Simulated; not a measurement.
CuCl under compression and expansion

```cif
data_structure
_symmetry_space_group_name_H-M 'P 1'
_symmetry_Int_Tables_number 1
_cell_length_a 3.6146
_cell_length_b 3.6146
_cell_length_c 3.6146
_cell_angle_alpha 60.000
_cell_angle_beta 60.000
_cell_angle_gamma 60.000
_cell_volume 33.39
loop_
_atom_site_label
_atom_site_type_symbol
_atom_site_fract_x
_atom_site_fract_y
_atom_site_fract_z
_atom_site_occupancy
Cu1 Cu 0.00000 0.00000 0.00000 1
Cl1 Cl 0.50000 0.50000 0.50000 1
```

The runs use the primitive cell with vectors (0.000, 2.556, 2.556), (2.556, 0.000, 2.556), (2.556, 2.556, 0.000) Å, to which the k mesh refers.

The cell is the one relaxed in the Materials Project (mp-571386), not relaxed further here; entries there can be hypothetical.

All numbers are computed: DFT, r2SCAN, all-electron LAPW, scalar-relativistic; DFT, r2SCAN, PAW with the program's default frozen-core files, scalar-relativistic.

For LAPW: a Γ-centred 9×9×9 k mesh, Fermi–Dirac smearing of 0.02 eV, basis error target 0.5 meV/atom, no spin polarisation. PAW takes a cutoff of 500 eV at this cell (files made with PBE, cores remade for this functional). The runs share mesh, smearing and spin set-up. Plane-wave (PAW) pressures include the program's estimate of the Pulay term.

The cell above is scaled evenly, with fractional coordinates and shape held.

```tsv
V/V(cell)	V (Å³/atom)	P, LAPW (GPa)	P, PAW (GPa)	gap on the k mesh, LAPW (eV)
0.9405	15.703	3.17	3.22	1.13
0.9700	16.196	0.81	0.85	1.00
1.0000	16.697	-1.20	-1.16	0.89
1.0300	17.198	-2.87	-2.84	0.79
1.0600	17.698	-4.26	-4.23	0.70
```

What do Birch–Murnaghan fits to the pressures give?

LAPW: V0 = 16.39 Å³/atom, B0 = 67 GPa, B0′ = 4.9; PAW: V0 = 16.40 Å³/atom, B0 = 67 GPa, B0′ = 5.0.

PAW's V0 lies 0.06 % from the all-electron value and its B0 0.1 %. Symmetry fixes shape and coordinates here, so this is the relaxed modulus.

Cost: 9 timed runs behind this (inputs of 2 atoms) needed 2.7 to 12 s of wall time each (median 5 s), on one thread of Intel Xeon 6975P-C (Granite Rapids). Launch command: `dft run input.yaml --threads 1 --pin off --max-ram 2048MiB --backend cpu --events-out ev --progress --plain --runs-dir out`. The hosts were shared with other jobs. The program was a development build.
